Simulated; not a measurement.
Crystal: ScAu2.

```
Au Sc
1.0
    -1.77209    1.77209    4.38851
     1.77209   -1.77209    4.38851
     1.77209    1.77209   -4.38851
Au Sc
2 1
Cartesian
  0.0000 0.0000 2.9569
  0.0000 0.0000 5.8201
  0.0000 0.0000 0.0000
```

The cell comes from a database or a generator and needn't be the stable form of this composition.

| Item | Value |
| --- | --- |
| Program | unnamed code |
| Task | single point |
| Functional | PBE |
| Potentials or basis | built-in PAW |
| Cutoff | 420 eV (not typed: the program's choice for these potentials) |
| k mesh | 11 × 11 × 11 |
| Occupations | fermi-dirac, width 0.05 eV |
| Spin | no spin polarisation |

On this cell: pressure 2.3 GPa; largest force 0.003 eV/Å; band gap on the k mesh none (metal or under the smearing width).

The same run follows on a disturbed copy (atoms moved at random, drawn with an rms of 0.05 Å):

```
Au Sc
1.0
    -1.77209    1.77209    4.38851
     1.77209   -1.77209    4.38851
     1.77209    1.77209   -4.38851
Au Sc
2 1
Direct
  0.33396 0.34010 0.01000
  0.64975 0.66720 0.99436
  0.00391 0.00172 0.99620
```

What changes?

The energy (extrapolated to zero smearing) moves by +9.0 meV/atom; pressure 2.5 GPa; largest force 0.517 eV/Å; band gap on the k mesh none (metal or under the smearing width).

Forces on the atoms (eV/Å):
```
Au  -0.110 -0.121  0.407
Au  -0.081  0.215  0.065
Sc   0.191 -0.094 -0.472
```

Stress tensor (GPa, compression positive):
```
 2.51 -0.02 -0.08
-0.02  2.48 -0.02
-0.08 -0.02  2.56
```

Timing: of two timed runs behind this (PBE single point; inputs of 3 atoms), the shorter took 7.7 s of wall time and the longer 76 s, on 2 threads of Arm Neoverse V1. Launch command: `dft run input.yaml --threads 2 --pin off --max-ram 5120MiB --backend cpu --events-out ev --progress --plain --runs-dir out`. The hosts were shared, so the times are rough. The program was a development build.
